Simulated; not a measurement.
Space group Pm-3m (No. 221). a = 3.974 Å, b = 3.974 Å, c = 3.974 Å, α = 90.00°, β = 90.00°, γ = 90.00°
```json
{"atom": "Sc", "site": "1a", "symmetry": "m-3m", "x": "0.0000", "y": "0.0000", "z": "0.0000"}
{"atom": "Pd", "site": "3c", "symmetry": "4/mm.m", "x": "0.0000", "y": "0.5000", "z": "0.5000"}
```

Equation of state of this ScPd3 structure (not necessarily the ground state), with shape and atoms relaxed at each volume where symmetry leaves them free. It has no gap at any of these volumes. These are results of DFT r2SCAN, scalar-relativistic, plane waves, PAW, not measurements.

Settings: cutoff 500 eV, Γ-centred mesh 10×10×10 on the computed 4-atom cell, Gaussian smearing of 0.10 eV; no spin polarisation.

| V (Å³/atom) | E − E(largest V) (meV/atom) | P (GPa) |
| --- | --- | --- |
| 13.808 | 79.88 | 27.84 |
| 14.279 | 11.55 | 18.92 |
| 14.750 | -32.82 | 11.47 |
| 15.221 | -57.15 | 5.23 |
| 15.691 | -64.66 | 0.00 |
| 16.162 | -58.03 | -4.38 |
| 16.633 | -39.60 | -8.05 |
| 17.260 | 0.00 | -12.01 |

**Question.** Fit a third-order Birch–Murnaghan equation to E(V).

**Answer.** V0 = 15.69 Å³/atom, B0 = 159 GPa, B0' = 4.9.

Cost: 8 runs of about 2.6 core-minutes in all, on Arm Neoverse V2 (shared hosts).